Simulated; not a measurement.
# ScRu (Pm-3m): further runs

The runs below take ScRu through band structure, projected density of states, with PBEsol, BLYP.

Program: an electronic-structure code. These are calculated values, not measurements. Logs are shortened: lines on timing, memory, paths and dates and some standing lists are left out, and cuts for length are marked.

## Step 1: The undisturbed crystal

The structure is cubic, space group Pm-3m (No. 221). Conventional cell: a = 3.203 Å, b = 3.203 Å, c = 3.203 Å, α = 90.00°, β = 90.00°, γ = 90.00°. Around Ru (site symmetry m-3m) lie 8 Sc at 2.77 Å. Sc (site symmetry m-3m) has 8 Ru at 2.77 Å as nearest neighbours.

## Step 2: Band structure, PBEsol, collinear spin, random start (cell squeezed)

The input, input.yaml:

```yaml
crystal:
  lattice: { a: 3.0693835604, b: 3.0693835604, c: 3.0693835604, alpha: 90.0, beta: 90.0, gamma: 90.0 }
  atoms:
    - { symbol: Ru, position: [0.0, 0.0, 0.0], spin: 1.0 }
    - { symbol: Sc, position: [0.5, 0.5, 0.5] }
kpoints:
  mp_grid: { grid: [8, 8, 8] }
  band_path:
    path:
      - [0.0, 0.0, 0.0]
      - [0.0, 0.5, 0.0]
      - [0.5, 0.5, 0.0]
      - [0.0, 0.0, 0.0]
      - [0.5, 0.5, 0.5]
      - [0.0, 0.5, 0.0]
    npoints: 12
scf:
  occupations: { method: fermi_dirac, width: 0.2 }
  n_extra_bands: 4
hamiltonian:
  xc: pbesol
  pseudopotentials: { kind: all_electron, datasets: crystal }
magnetization:
  spin_polarized: true
  initial_magnetization: 1.0
  spin_locking: { lock_magnetization: hard }
output:
  forces: true
  stress: true
  eigenvalues: true
  elf: true
  volumetric_format: npy
```

Potentials or basis: all-electron PAW datasets made for the crystal.

On the command line:

```sh
dft run input.yaml --threads 1 --pin off --max-ram 2560MiB --backend cpu --events-out ev --progress --plain --runs-dir out
```

What it wrote:

```text
Warning: RAYON_NUM_THREADS=1 ignored (pool sized by the plan → 1); use --threads N
hamiltonian.pseudopotentials.datasets: crystal makes datasets for this crystal and solves the spheres of its atoms anew in each pass: cutoff 260.0 eV, the density's 1040.0 eV; for an error of 0.50 meV an atom under PBE, 1.0 meV for the cell; an energy difference from a run of another recipe may be off by several times the error for the cell, under r2SCAN by more, where some 0.1 meV an atom stays at smaller errors; Sc in spheres of 1.286 Å, 11 of its electrons in bands; Ru in spheres of 1.365 Å, 16 of its electrons in bands
scf.n_extra_bands = 4 over 14 filled bands (N_el = 27.0): the run solves 18 bands
Engine: dft, x86_64-unknown-linux-gnu
Pseudopotentials: kind: all_electron
Pseudopotential: Ru, paw, valence charge 16, recommended cutoff 260 eV (normal), crystal/all_electron/pbesol/scalar/gaussian/Ru, Koelling and Harmon's equation, gaussian nucleus
Pseudopotential: Sc, paw, valence charge 11, recommended cutoff 260 eV (normal), crystal/all_electron/pbesol/scalar/gaussian/Sc, Koelling and Harmon's equation, gaussian nucleus
Functional definition: PBEsol
  exchange = pbesol_x
  correlation = pbesol_c
a search for the magnetic state begins, with frozen cores and fixed partial waves. It gives no result and prints no iterations
the search for the magnetic state of this step took 11 SCF iterations with frozen cores. It stayed in its first state, in which the spheres begin
Crystal: 2 atoms, lattice volume = 28.917 Å³
Basis set: ecut = 260 eV, 257 PW (Γ), exchange–correlation on 36×36×36 points (8 copies of the dense FFT grid, shifted against one another)
Bands: 18, of which v1, the nominal top of the filled ones, is band 14 counted from 1 (13 counted from 0)
Symmetry: 48 space group operations
Space group: Pm-3m (ITA 221), of the structure as read, at distance tolerance 3.1e-5 Å
Magnetic group: BNS 221.92 (UNI 1594), of the structure as read, at distance tolerance 3.1e-5 Å
k-points: 35 of 512
Non-local potential: Ru, projectors of the file, l = 0: 2, l = 1: 2, l = 2: 2
Non-local potential: Sc, projectors of the file, l = 0: 2, l = 1: 2, l = 2: 2
PAW form: soft (Blöchl's): semilocal exchange-correlation on the pseudo side does not see the compensation charge
PAW one-centre angular grid: Ru, 590 points (default); XC on its mesh's 1877 points in the sphere
PAW one-centre angular grid: Sc, 590 points (default); XC on its mesh's 1935 points in the sphere
Initial density: read from a saved state, or passed on in memory by an earlier SCF of this step, an earlier step, the calling program or the single point that the run made first
Starting moments: Σ|m| = 1 μB on 1 of 2 sites; this step starts from the density that it was given
Initial wavefunctions: pseudopotential atomic-orbital guess
Functional: x = pbesol(κ = 0.804, μ = 0.12345679012345678), c = pbesol(β = 0.046)
iter 1 solved again at ethr=5.56e-6 eV; its pass at ethr=1.00e-1 eV (dr2=1.50e-3 eV) is discarded
SCF iter   1: F=—  HF=-144004.735654 eV  |F-HF|=—  |Δ(HF+E_count)|=         —  Δρ=2.31e-3 (↑2.14e-3 ↓2.31e-3)  dr2=2.64e-3  dr2_m=4.60e-6  M=1.000 μB ∫|m|=1.000 μB  β_m=0.30  ethr=5.56e-6  ⟨swp⟩=4.7  Hψ=8535  notcnv=0
preconditioner: auto → none  [metal: Δε(μ)=0.034 eV  Ē_g=14.154 eV  σ=0.200 eV  W_gap=0.04  n_scr=6 (ndim 8)  ℏωp=28.5 eV  f_vac=0.000  D(μ)=1.63/eV (n_scr^D=18)]
SCF iter   2: F=—  HF=-144004.734195 eV  |F-HF|=—  |Δ(HF+E_count)|=   1.46e-3  Δρ=1.31e-3 (↑1.21e-3 ↓1.31e-3)  dr2=4.24e-4  dr2_m=2.58e-6  M=1.000 μB ∫|m|=1.000 μB  β_m=0.58  ethr=5.56e-6  ⟨swp⟩=3.7  Hψ=2537  notcnv=0
SCF iter   3: F=—  HF=-144004.740968 eV  |F-HF|=—  |Δ(HF+E_count)|=   6.77e-3  Δρ=6.31e-3 (↑6.31e-3 ↓5.93e-3)  dr2=6.59e-2  dr2_m=3.93e-5  M=1.000 μB ∫|m|=1.000 μB  β_m=0.38  ethr=1.57e-6  ⟨swp⟩=4.7  Hψ=4011  notcnv=0  recentre
SCF iter   4: F=—  HF=-144004.732919 eV  |F-HF|=—  |Δ(HF+E_count)|=   8.05e-3  Δρ=3.65e-4 (↑3.65e-4 ↓3.57e-4)  dr2=2.37e-4  dr2_m=2.32e-7  M=1.000 μB ∫|m|=1.000 μB  β_m=0.48  ethr=1.57e-6  ⟨swp⟩=4.7  Hψ=3915  notcnv=0
SCF iter   5: F=—  HF=-144004.734779 eV  |F-HF|=—  |Δ(HF+E_count)|=   1.86e-3  Δρ=1.82e-4 (↑1.82e-4 ↓1.80e-4)  dr2=3.37e-5  dr2_m=7.98e-8  M=1.000 μB ∫|m|=1.000 μB  β_m=0.48  ethr=8.80e-7  ⟨swp⟩=2.8  Hψ=2873  notcnv=0
iter 6 solved again at ethr=1.04e-8 eV; its pass at ethr=1.25e-7 eV (dr2=2.80e-6 eV) is discarded
SCF iter   6: F=—  HF=-144004.734771 eV  |F-HF|=—  |Δ(HF+E_count)|=   7.74e-6  Δρ=6.85e-5 (↑6.85e-5 ↓6.76e-5)  dr2=2.71e-6  dr2_m=1.87e-8  M=1.000 μB ∫|m|=1.000 μB  β_m=0.63  ethr=1.04e-8  ⟨swp⟩=2.3  Hψ=4694  notcnv=0
SCF iter   7: F=—  HF=-144004.734770 eV  |F-HF|=—  |Δ(HF+E_count)|=   1.52e-6  Δρ=1.49e-5 (↑1.49e-5 ↓1.15e-5)  dr2=2.19e-7  dr2_m=1.20e-9  M=1.000 μB ∫|m|=1.000 μB  β_m=0.78  ethr=1.00e-8  ⟨swp⟩=3.0  Hψ=2471  notcnv=0
SCF iter   8: F=-144004.734770 eV  HF=-144004.734770 eV  |F-HF|=1.67e-8  |Δ(HF+E_count)|=   3.93e-9  Δρ=4.18e-6 (↑4.18e-6 ↓3.09e-6)  dr2=2.30e-8  dr2_m=1.12e-10  M=1.000 μB ∫|m|=1.000 μB  ethr=8.11e-10  ⟨swp⟩=2.4  Hψ=2335  notcnv=0
WARN: the highest band is filled with 6.3e-4 of the fullest, over 1e-4: some electrons' levels may lie over the bands that the run carries, whose energy it lacks; set scf.n_extra_bands higher, or leave it out
SCF 1 converged in 8 iterations: F = -144004.734762 eV  dr2 = 2.30e-8
  Residual-converged pass: ⟨swp⟩=3.7  Hψ=3121  notcnv=0  max |occ|·‖R‖ = 5.2e-6 eV (tolerance 5.3e-6 eV)  dr2=2.21e-8  dr2_m=1.17e-10  dr2_onsite=5.47e-9  max |Δocc| = 6.8e-10
NSCF: frozen V_eff on 61 k-points
SCF converged after 8 iterations
Stability checked in part: among states of this total moment the steps that led to this state did not find it unstable. No probe was made; neither looks for a lower state of another moment (fixed_total_moment; see scf.lower_state_search)
Magnetization: 1.0000 μB (14.0000 up, 13.0000 down)
Absolute magnetization: 1.0000 μB (∫|ρ↑−ρ↓|)
Spin contamination: -0.0134 ħ² per cell (⟨S²⟩ above its minimum at these occupations)
Per-site moments (μB) at R_I (Å): [(0.5381562520790656, 1.0964927066217), (0.15737002461811053, 1.0964927066217)]
Free energy (F): -144004.734762 eV
Harris-Foulkes:  -144004.734762 eV  (|F-HF|=1.67e-8)
Internal energy: -144004.524960 eV  (E = F + TS)
E sigma→0 (E₀):  -144004.629861 eV
Entropy (-TS):   -0.209802 eV (-104.901 meV/atom)
Past the cutoff: the bands carry plane waves up to 1.75 times it, of which those up to 1.5 times it add -0.000584 eV an atom, each by itself; the spheres take 0.000339 eV an atom off the energy for waves past 1.75 times it
By the cutoff:   a pressure is off by up to 0.009 GPa (1.2 times the spheres' own share and the shells' term, over an atom's volume, and 0.004 GPa: a bound that held against runs at twice the plane waves)
Past the cutoffs: a stress includes 0.0023 GPa for waves and charges beyond them, in addition to the slope of what the spheres take
In the spheres:  the bands' charges fall short by 5.2e-7 e at most (sound up to 1e-3)
Fermi energy:    20.471805 (↑ 21.268367, ↓ 19.675243) eV
--- Per-component energies (eV) ---
  E_band       = -130.573308
  E_kinetic    = 340.353251
  E_local      = -1306.142616  (includes V_loc(G=0)·N_el)
  E_nonlocal   = 176.125087
  E_hartree    = 724.269426
  E_xc         = -129.504158
  E_vxc        = -169.251880  (∫ρ·V_xc dr)
  E_paw        = -145257.644231  (= ΣΔE_a)
  E_vpaw       = -5239.456493  (= ΣTr[D̂ρ^β])
  E_ewald      = -3171.238447
  E_smearing   = -0.209802  (= −TS)
  E_closure    = 4619.256727  (closes the sum)
  Σ components = -144004.734762   (vs F -144004.734762, Δ=0.00e0)
  The terms above E_closure are by the made datasets' own strengths, without shells solved beside the bands.
--- Forces (eV/Å), atoms counted from 1 ---
  atom   1  Ru     0.00000000     0.00000000     0.00000000
  atom   2  Sc     0.00000000     0.00000000     0.00000000
  max |Σ_I F_I| component: 6.57e-31 eV/Å
--- Stress (GPa, compression-positive) ---
       21.977229       0.000000      -0.000000
        0.000000      21.977229      -0.000000
       -0.000000      -0.000000      21.977229
  P = ⅓ Tr σ = 21.9772 GPa (219.772 kbar)
--- Band table (eV; the first three rows and the last of 70) ---
  k-point 0 ↑: bands = ["-51.8636", "-27.6930", "-21.8877", "-21.8877", "-21.8877", "-6.2994", "-6.2994", "-6.2994", "13.7070", "15.5823", "15.5823", "19.2545", "19.2545", "19.2545", "23.3699", "23.3699", "25.8615", "25.8615"]
  k-point 1 ↑: bands = ["-51.8619", "-27.6897", "-21.9049", "-21.8850", "-21.8850", "-6.3747", "-6.2988", "-6.2988", "14.0491", "15.7320", "15.8478", "19.1873", "19.1873", "19.3422", "23.0165", "23.4797", "25.1328", "25.1328"]
  k-point 2 ↑: bands = ["-51.8577", "-27.6817", "-21.9459", "-21.8784", "-21.8784", "-6.5530", "-6.2976", "-6.2976", "14.9648", "16.1479", "16.5461", "19.0408", "19.0408", "19.5720", "22.1388", "23.6199", "23.9400", "23.9400"]
  k-point 34 ↓: bands = ["-51.4636", "-27.4223", "-21.6262", "-21.6262", "-21.6262", "-6.5517", "-6.5517", "-6.5517", "17.8142", "17.8142", "17.8142", "20.1113", "20.1113", "20.1113", "21.5088", "21.5088", "26.1094", "26.1094"]
  guard bands above this table: 0 of the run's 18 bands, where the rule asks 2: the bands that hold charge and the lowest empty level above them stay in the table. A level can be missing at the table's top as with no guard band: raise scf.n_extra_bands
```

Wall time 46 s (1 thread of Intel Xeon Platinum 8175M at 2.50GHz (Skylake/Cascade Lake), shared host); peak memory 0.76 GiB.

The run converged, but some of its settings lie outside the range that counts as converged (typed here: scf.occupations.method = fermi_dirac; scf.occupations.width = 0.2; scf.n_extra_bands = 4), so its numbers aren't taken as properties of the crystal.

What came out:

```
Free energy     : -144004.7348 eV
Pressure        : 22.0 GPa
Absolute moment : 1.00 μB per cell
Site moments    : Ru +0.54; Sc +0.16 μB
```

Caveat: the total moment is fixed, so each spin has its own Fermi level.

## Step 3: Projected density of states, BLYP, non-collinear spin, ferromagnetic start, spin-orbit coupling (cell stretched)

The input, input.yaml:

```yaml
crystal:
  lattice:
    - [3.3557496388, 0.0, 0.0]
    - [0.0, 3.3557496388, 0.0]
    - [0.0, 0.0, 3.3557496388]
  atoms:
    - { symbol: Ru, position: [0.0, 0.0, 0.0], spin: 1.0, spin_axis: [1.0, 0.0, 0.0] }
    - { symbol: Sc, position: [0.5, 0.5, 0.5] }
kpoints:
  mp_grid: { grid: [6, 6, 6] }
  band_path:
    path:
      - [0.0, 0.0, 0.0]
      - [0.0, 0.5, 0.0]
      - [0.5, 0.5, 0.0]
      - [0.0, 0.0, 0.0]
      - [0.5, 0.5, 0.5]
      - [0.0, 0.5, 0.0]
    npoints: 12
scf:
  occupations: { method: fermi_dirac, width: 0.15 }
  mixing: { preconditioner: resta, algorithm: msr1, beta: 0.2, ndim: 16 }
hamiltonian:
  xc: blyp
  pseudopotentials: { kind: all_electron, lapw: { basis_error: 0.0005 } }
magnetization:
  noncollinear: true
  spin_orbit: true
output:
  forces: true
  stress: true
  eigenvalues: true
  fatbands: true
  dos: { projected: true, de: 0.1, e_range: [-10, 8] }
  populations: true
```

Potentials or basis: all-electron LAPW, relativistic spinors.

On the command line:

```sh
dft run input.yaml --threads 1 --pin off --max-ram 2560MiB --backend cpu --events-out ev --progress --plain --runs-dir out
```

It took 5.9 min on 1 thread of Intel Xeon Platinum 8175M at 2.50GHz (Skylake/Cascade Lake), shared host; peak memory 0.81 GiB.

The run converged. Its results:

```yaml
Free_energy: -144133.5191 eV
Pressure: -10.1 GPa
Band_gap_along_the_path: none (metal or under the smearing width)
Net_moment: 0.00 μB per cell
Absolute_moment: 0.00 μB per cell
Loewdin_charges: Ru -0.39; Sc +0.52 e
```

Levels at the corners of the path, in eV from the Fermi level:
| point | band 34 | band 35 | band 36 | band 37 | band 38 | band 39 | band 40 | band 41 | band 42 | band 43 |
| --- | --- | --- | --- | --- | --- | --- | --- | --- | --- | --- |
| Γ | -0.42 | -0.42 | -0.42 | -0.24 | -0.24 | 2.64 | 2.64 | 2.64 | 2.64 | 4.18 |
| X | -0.73 | -0.60 | -0.60 | 0.16 | 0.16 | 1.02 | 1.02 | 1.77 | 1.77 | 2.17 |
| M | -1.39 | 0.88 | 0.88 | 1.55 | 1.55 | 1.76 | 1.76 | 1.92 | 1.92 | 3.03 |
| Γ | -0.42 | -0.42 | -0.42 | -0.24 | -0.24 | 2.64 | 2.64 | 2.64 | 2.64 | 4.18 |
| R | -0.03 | 0.14 | 0.14 | 0.14 | 0.14 | 0.94 | 0.94 | 0.94 | 0.94 | 4.28 |
| X | -0.73 | -0.60 | -0.60 | 0.16 | 0.16 | 1.02 | 1.02 | 1.77 | 1.77 | 2.17 |

States per cell in windows of 0.5 eV (zero at the Fermi level; states under -8 eV left out):
```tsv
from (eV)	total	Ru1 4d j=2.5	Sc2 3d j=2.5	Ru1 4d j=1.5	Sc2 3d j=1.5	Ru1 5s j=0.5	Sc2 4s j=0.5
-8.0	0.00	0.00	0.00	0.00	0.00	0.00	0.00
-7.5	0.00	0.00	0.00	0.00	0.00	0.00	0.00
-7.0	0.00	0.00	0.00	0.00	0.00	0.00	0.00
-6.5	0.00	0.00	0.00	0.00	0.00	0.00	0.00
-6.0	0.00	0.00	0.00	0.00	0.00	0.00	0.00
-5.5	0.01	0.00	0.00	0.00	0.00	0.00	0.00
-5.0	0.07	0.00	0.00	0.00	0.00	0.03	0.03
-4.5	0.12	0.00	0.00	0.00	0.00	0.05	0.05
-4.0	0.19	0.01	0.01	0.01	0.00	0.08	0.07
-3.5	0.38	0.04	0.02	0.04	0.01	0.15	0.10
-3.0	1.06	0.28	0.11	0.26	0.06	0.20	0.13
-2.5	1.98	0.68	0.24	0.69	0.14	0.08	0.12
-2.0	1.73	0.72	0.16	0.66	0.09	0.02	0.05
-1.5	1.78	0.81	0.19	0.55	0.15	0.04	0.01
-1.0	2.57	1.26	0.21	0.75	0.17	0.08	0.03
-0.5	1.34	0.68	0.15	0.22	0.10	0.05	0.09
0.0	0.54	0.11	0.13	0.05	0.10	0.02	0.08
0.5	0.23	0.04	0.05	0.02	0.03	0.00	0.04
1.0	0.59	0.20	0.11	0.12	0.07	0.04	0.01
1.5	1.37	0.29	0.46	0.17	0.30	0.07	0.02
2.0	2.09	0.29	0.90	0.17	0.56	0.05	0.03
2.5	1.86	0.17	0.86	0.07	0.61	0.06	0.01
3.0	1.01	0.07	0.51	0.04	0.34	0.01	0.01
3.5	1.77	0.13	0.89	0.07	0.60	0.02	0.02
4.0	0.78	0.06	0.36	0.04	0.24	0.03	0.02
4.5	0.22	0.02	0.07	0.01	0.04	0.03	0.01
5.0	0.11	0.01	0.03	0.01	0.02	0.02	0.01
5.5	0.08	0.00	0.01	0.00	0.01	0.01	0.01
6.0	0.06	0.00	0.01	0.00	0.00	0.01	0.00
6.5	0.05	0.00	0.00	0.00	0.00	0.01	0.00
```

Moments on the atoms (μB; x, y, z):
```
Ru  0.00 0.00 0.00
Sc  0.00 0.00 0.00
```

Caveat: the k mesh is thin for a metal, which can move the energy by tens of meV per atom; the starting moments weren't kept.
